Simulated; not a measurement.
# ZnNi (P4/mmm), two-dimensional strain map

The calculation used an electronic-structure code, DFT PBE, scalar-relativistic, plane waves, PAW. Settings: plane waves to 420 eV, k-mesh 22×22×18 (Γ-centred), Gaussian smearing 0.15 eV. No spin polarisation. A magnetic state may lie lower. Energies are free energies at this smearing, counted from the undisturbed cell; pressure is positive in compression.

Zero of the scan (relaxed at this level; it needn't be the usual structure):

```xyz
2
Lattice="2.7134 0.0000 0.0000 0.0000 2.7134 0.0000 0.0000 0.0000 3.2796" Properties=species:S:1:pos:R:3 pbc="T T T"
Zn    1.3567    1.3567    1.6398
Ni    0.0000    0.0000    0.0000
```

The cell is strained by p along both x and y and by q along z, fractional coordinates fixed. Points are written (p, q).

Energy above the undisturbed cell in meV/atom (a dash: not computed):

| p \ q | -0.030 | -0.015 | 0.000 | 0.015 | 0.030 |
| --- | --- | --- | --- | --- | --- |
| -0.030 | 50.9 | 35.0 | 23.0 | 14.7 | 9.7 |
| -0.015 | 22.1 | 12.0 | 5.5 | 2.2 | 2.0 |
| 0.000 | 6.4 | 1.6 | 0.0 | 1.3 | 5.4 |
| 0.015 | 2.1 | – | 5.1 | – | 18.5 |
| 0.030 | 7.8 | 12.3 | 19.3 | 28.6 | 40.1 |

Pressure in GPa:

```
 p \ q  -0.030  -0.015  0.000  0.015  0.030
-0.030    16.9    13.6   10.5    7.7    5.1
-0.015    10.4     7.5    4.8    2.4    0.2
 0.000     4.9     2.3    0.0   -2.1   -4.0
 0.015     0.1       –   -4.1      –   -7.5
 0.030    -3.9    -5.8   -7.6   -9.1  -10.5
```

Cost: 23 runs of about 13 core-minutes in all, on Arm Neoverse N1 (shared hosts).